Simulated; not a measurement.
**InGa3N4: do energies and stresses tell the same story?**

Computed with DFT PBE, scalar-relativistic, plane waves, PAW.

Settings: cutoff 420 eV, Γ-centred mesh 12×12×4 on the computed 8-atom cell, Gaussian smearing of 0.02 eV; no spin polarisation.

Relaxed cell: P3m1, a = 3.304 Å, b = 3.304 Å, c = 10.831 Å, α = 90.00°, β = 90.00°, γ = 120.00°, 8 atoms in the primitive cell. Whether it is the stable form of this composition wasn't checked.

Energies at zero smearing and pressures from the stress tensor, at volumes with shape and atoms relaxed:
```csv
V (Å³/atom),E − E(first) (meV/atom),P (GPa)
11.260,0.00,26.07
11.644,-52.37,17.87
12.028,-86.60,10.91
12.412,-105.48,5.01
12.796,-111.31,0.00
13.179,-106.06,-4.25
13.563,-91.44,-7.86
14.075,-59.80,-11.81
```

Check P = −dE/dV between neighbouring volumes, and get the bulk modulus from the pressures alone.

With 1 eV/Å³ = 160.2 GPa:
```csv
middle V (Å³/atom),−ΔE/ΔV (GPa),mean P (GPa)
11.452,21.856,21.966
11.836,14.290,14.388
12.220,7.878,7.959
12.604,2.433,2.502
12.987,-2.191,-2.128
13.371,-6.100,-6.054
13.819,-9.905,-9.831
```

The two differ by 0.11 GPa at most. The mean of two end pressures misses the average over a step by about ΔV² P″/12, up to 0.11 GPa here; with that taken off 0.01 GPa remains. Around V = 12.796 Å³/atom, the two neighbours give B = −V ΔP/ΔV = 12.796 × 9.26 / 0.768 = 154.3 GPa, against B0 = 153.4 GPa from the Birch–Murnaghan fit of the energies.

Wall times with 8 atoms in the input, where recorded: PBE fixed-volume relaxation (7 runs), 51 to 99 s each; PBE cell relaxation, 76 s; PBE single point, 2.4 min. They ran on 2 threads of Arm Neoverse V1. The times give a sense of scale, and aren't a controlled comparison. The hosts were shared with other jobs. The program was a development build.
